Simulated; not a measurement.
**LaFeO₃ (Pm-3m) at 3 levels of theory**

One geometry, relaxed with PBE; plane waves with PAW potentials, scalar-relativistic. Gaps are the least over mesh and band path; pressure is positive in compression.

```
La Fe O
1.0
     3.86246    0.00000    0.00000
     0.00000    3.86246    0.00000
     0.00000    0.00000    3.86246
La Fe O
1 1 3
Direct
  0.00000 0.00000 0.00000
  0.50000 0.50000 0.50000
  0.50000 0.50000 0.00000
  0.00000 0.50000 0.50000
  0.50000 0.00000 0.50000
```

```csv
level,cutoff (eV),k mesh,gap (eV),pressure (GPa),largest moment (μB)
PBE,420,10×10×10,0,0.0,2.43
PBE+U,420,10×10×10,0.22,16.2,3.94
LDA,420,10×10×10,0,-14.2,2.30
```

The state reached may not be the lowest one. Spin-orbit coupling matters for the bands of heavy elements and is left out. Moments started parallel, and an antiferromagnetic order may lie lower.

Another cell of LaFeO3 relaxed alike, in R-3c, lies 23 meV/atom lower, so this cell isn't the stable form at this level.

It was relaxed from a cell as deposited in COD.

Timing: 5 of the runs behind this (inputs of 5 to 10 atoms) took 50 s to 17 min of wall time each (median 59 s), on one thread of Intel Xeon Platinum 8488C (Sapphire Rapids). The hosts were shared, and the program was a development build.
